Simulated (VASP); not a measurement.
Crystal: ZnPt.

```
Pt Zn
1.0
     2.86400    0.00000    0.00000
     0.00000    2.86400    0.00000
     0.00000    0.00000    3.51000
Pt Zn
1 1
Cartesian
  0.0000 0.0000 0.0000
  1.4320 1.4320 1.7550
```

| Quantity | Value |
| --- | --- |
| Program | VASP 6.6.1 |
| Task | single point |
| Functional | PBE |
| Potentials or basis | VASP PAW PBE potentials, release 64 (Pt, Zn) |
| Cutoff | 900 eV |
| k mesh | 11 × 11 × 9 |
| Occupations | methfessel-paxton, width 0.05 eV |
| Spin | no spin polarisation |

On this cell: pressure 2.9 GPa; largest force under 0.003 eV/Å; band gap on the k mesh none (metal or under the smearing width).

The same run follows on a disturbed copy (grid = ENCUT=900 k=11x11x9 ISMEAR=1 SIGMA=0.05 PREC=Accurate EDIFF=1e-08 LREAL=False ADDGRID=False LASPH=True; atoms moved at random, drawn with an rms of 0.1 Å):

```xyz
2
Lattice="2.8640 0.0000 0.0000 0.0000 2.8640 0.0000 0.0000 0.0000 3.5100" Properties=species:S:1:pos:R:3 pbc="T T T"
Pt    0.0519    0.0410   -0.1004
Zn    1.3921    1.4857    1.6245
```

Q: What changes?

A: The energy (extrapolated to zero smearing) moves by +10.9 meV/atom; pressure 3.5 GPa; largest force 0.456 eV/Å; band gap on the k mesh none (metal or under the smearing width).

Forces in eV/Å, atoms in the order of the input:
```
Pt  -0.395  0.056 -0.221
Zn   0.395 -0.056  0.221
```

Stress tensor (GPa, compression positive):
```
 3.14 -0.10  0.42
-0.10  3.52 -0.06
 0.42 -0.06  3.71
```

Run times: of two timed runs behind this (PBE single point; inputs of 2 atoms), the shorter needed 76 s of wall time and the longer 6.8 min, on one MPI rank of Intel Xeon Platinum 8259CL (Skylake/Cascade Lake). Launch command: `mpirun -np 1 vasp_std > vasp.out`. The hosts were shared, so the times are rough.
